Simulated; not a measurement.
A run of the program is set up as follows.

input.yaml

```yaml
crystal:
  lattice:
    - [3.375, 0.0, 0.0]
    - [0.0, 3.375, 0.0]
    - [0.0, 0.0, 9.832]
  atoms:
    - { symbol: Ta, position: [0.0, 0.5, 0.9224] }
    - { symbol: Ta, position: [0.5, 0.0, 0.0776] }
    - { symbol: Ta, position: [0.0, 0.5, 0.2447] }
    - { symbol: Ta, position: [0.5, 0.0, 0.7553] }
    - { symbol: Se, position: [0.0, 0.5, 0.6335] }
    - { symbol: Se, position: [0.5, 0.0, 0.3665] }
hamiltonian:
  xc: pbesol
  pseudopotentials: { kind: paw }
  dispersion: d4
kpoints:
  mp_grid: { grid: [8, 8, 3] }
scf:
  occupations: { method: fermi_dirac, width: 0.05 }
output:
  forces: true
  stress: true
  eigenvalues: true
  write_density: true
  write_potential: true
  elf: true
  volumetric_format: npy
relax:
  f_tol: 0.01
  max_steps: 40
  cell: { stress_tol: 0.05 }
```

Potentials or basis: built-in PAW.

Command:

```sh
$ dft run input.yaml --threads 2 --pin off --max-ram 5632MiB --backend cpu --events-out ev --progress --plain --runs-dir out
```

Estimate the relaxed cell.

a = 3.346 Å, b = 3.346 Å, c = 9.624 Å, α = 90.00°, β = 90.00°, γ = 90.00°.

Estimate the band gap on the k mesh.

none (metal or under the smearing width).

Step by step:
```csv
step,energy change (eV),largest force (eV/Å),volume (Å³)
1,0.0000,0.1664,111.99
2,-0.0487,0.1183,108.43
3,-0.0511,0.0596,108.30
4,-0.0520,0.0216,107.53
5,-0.0521,0.0121,107.73
6,-0.0521,0.0035,107.77
7,-0.0511,0.0035,107.77
```

Caveat: the plane-wave basis is chosen anew once the cell has moved, so the energies of steps on either side of that aren't comparable; pairwise dispersion overbinds metals, which lowers pressure and volume; the PAW data sets come from PBE, with cores solved anew for the run's functional, which leaves a small shift of forces and pressure. The run has no spin-orbit coupling, so splittings on Ta are missing.

Run time: the PBEsol+D4 cell relaxation behind this (6 atoms in its input) took 1.8 min of wall time on 2 threads of Intel Xeon at 2.5 GHz (Skylake/Cascade Lake), with a peak memory of 0.53 GiB. The host was shared, so the time is rough. The program was a development build.
